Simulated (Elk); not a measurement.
ZrC: equation of state with PBE

Crystal: ZrC.

```xyz
2
Lattice="0.0000 2.3650 2.3650 2.3650 0.0000 2.3650 2.3650 2.3650 0.0000" Properties=species:S:1:pos:R:3 pbc="T T T"
Zr    2.3650    2.3650    2.3650
C     0.0000    0.0000    0.0000
```

```json
{
 "Program": "Elk 11.2.3 (patched build)",
 "Task": "equation of state",
 "Functional": "PBE",
 "Potentials or basis": "APW+lo converged",
 "rgkmax": "10",
 "k mesh": "10 × 10 × 10",
 "Occupations": "fermi-dirac, width 0.05 eV",
 "Spin": "no spin polarisation",
 "Muffin-tin radii": "Zr 2.47, C 1.71 bohr",
 "gmaxvr": "20",
 "lmaxapw": "10",
 "lmaxo": "8",
 "nrmtscf": "1.5",
 "nxlo": "2",
 "lorbcnd": "yes",
 "nempty": "8",
 "epspot": "1e-06",
 "epsengy": "1e-05",
 "maxscl": "120",
 "tforce": "yes"
}
```

- Equilibrium volume: 13.06 Å³/atom
- Bulk modulus: 222 GPa
- Pressure derivative of the bulk modulus: 4.1

Energy against volume, from the lowest point:
```tsv
volume (Å³/atom)	energy (meV/atom)
12.434	21.76
12.699	6.61
12.963	0.00
13.228	1.09
13.493	9.13
13.757	23.44
14.022	43.42
```

All runs of the series together: 3.3 min on 4 threads of Arm Neoverse V1 (shared host).
